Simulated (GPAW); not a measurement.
CuCl2:

```
CELL_PARAMETERS angstrom
4.52065 0.00000 0.00000
0.00000 4.52065 0.00000
0.00000 0.00000 4.31771
ATOMIC_POSITIONS crystal
Cu 0.00000 0.00000 0.00000
Cl 0.00000 0.50000 0.00000
Cl 0.50000 0.00000 0.00000
```

Measurements of this composition are mostly on another form, of space group No. 12.

```yaml
Program: GPAW 26.7.0
Task: single point
Functional: PBE
Potentials_or_basis: GPAW PAW data sets (gpaw-data 1.2.1)
Cutoff: 600 eV
Basis: pw
k_mesh: 6 × 6 × 6
Occupations: fermi-dirac, width 0.05 eV
Spin: no spin polarisation
```

On this cell: pressure 0.6 GPa; largest force under 0.003 eV/Å; band gap on the k mesh none (metal or under the smearing width).

The same run follows on a disturbed copy (atoms moved at random, drawn with an rms of 0.05 Å):

```
CELL_PARAMETERS angstrom
4.52065 0.00000 0.00000
0.00000 4.52065 0.00000
0.00000 0.00000 4.31771
ATOMIC_POSITIONS crystal
Cu 0.99117 0.00023 0.01058
Cl 0.00868 0.50005 0.00002
Cl 0.50741 0.00761 0.00082
```

Task: What does the disturbed cell give?

Result: The energy (extrapolated to zero smearing) moves by +6.2 meV/atom; pressure 0.7 GPa; largest force 0.634 eV/Å; band gap on the k mesh none (metal or under the smearing width).

Forces in eV/Å, atoms in the order of the input:
```
Cu   0.546 -0.049  0.039
Cl   0.088  0.065 -0.020
Cl  -0.634 -0.016 -0.019
```

Stress tensor (GPa, compression positive):
```
 1.37 -0.03  0.04
-0.03  0.69  0.00
 0.04  0.00  0.17
```

Caveats: with these Cu and Au data sets, volumes or pressures lay over 1.5 % or 2 GPa off other programs in two to four cells of ten; an odd number of electrons without spin polarisation forces a metal; a magnetic or distorted state may lie lower; the run has no spin polarisation; semilocal functionals often make such compounds metallic where correlation or magnetic order opens a gap, which also shifts bond lengths; this functional lacks dispersion, which binds the layers, so the pressure and a relaxed spacing across them are unreliable (some runs).

Of two timed runs behind this (PBE single point; inputs of 3 atoms), the shorter needed 55 s of wall time and the longer 2.6 min, on one thread of Arm Neoverse V2. The hosts were shared with other jobs.
